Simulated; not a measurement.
Crystal: CrTe2.

```
Te Cr
1.0
     3.86326    0.00000    0.00000
    -1.93163    3.34568    0.00000
     0.00000    0.00000    6.19955
Te Cr
2 1
Cartesian
  1.9316 1.1152 4.6365
  0.0000 2.2305 1.5631
  0.0000 0.0000 3.0998
```

The cell is a database's computed one.

Program: an electronic-structure code. Alike in all runs: task single point; level PBEsol; potentials or basis built-in PAW; cell as given; k mesh 7 × 7 × 4; cutoff (eV) 420; smearing fermi-dirac 0.05 eV.

Order these runs on this cell by their pressure, lowest first.
A. spin collinear, ferromagnetic start; fixed moment (μB) 2.2
B. spin collinear, program default start; fixed moment (μB) 0.0
C. spin collinear, ferromagnetic start; fixed moment (μB) 4.5
D. spin collinear, ferromagnetic start; fixed moment (μB) 6.0
E. spin collinear, ferromagnetic start; fixed moment (μB) 3.8

B (-8.2 GPa), A (-4.0 GPa), E (-1.5 GPa), C (0.4 GPa), D (5.7 GPa).

Caveats: this functional lacks dispersion, which binds the layers, so the pressure and a relaxed spacing across them are unreliable; the total moment is fixed, so each spin has its own Fermi level; the PAW data sets come from PBE, with cores solved anew for the run's functional, which leaves a small shift of forces and pressure; the thresholds are loose for stress; a cell with one magnetic atom can't hold antiferromagnetic order, which such compounds often take (some runs).

Cost: 5 timed runs behind this (PBEsol single point; inputs of 3 atoms) needed 3.7 to 9.7 s of wall time each (median 5.2 s), on 2 threads of Arm Neoverse V2. Launch command: `dft run input.yaml --threads 2 --pin off --max-ram 5632MiB --backend cpu --events-out ev --progress --plain --runs-dir out`. The hosts were shared with other jobs. The program was a development build.
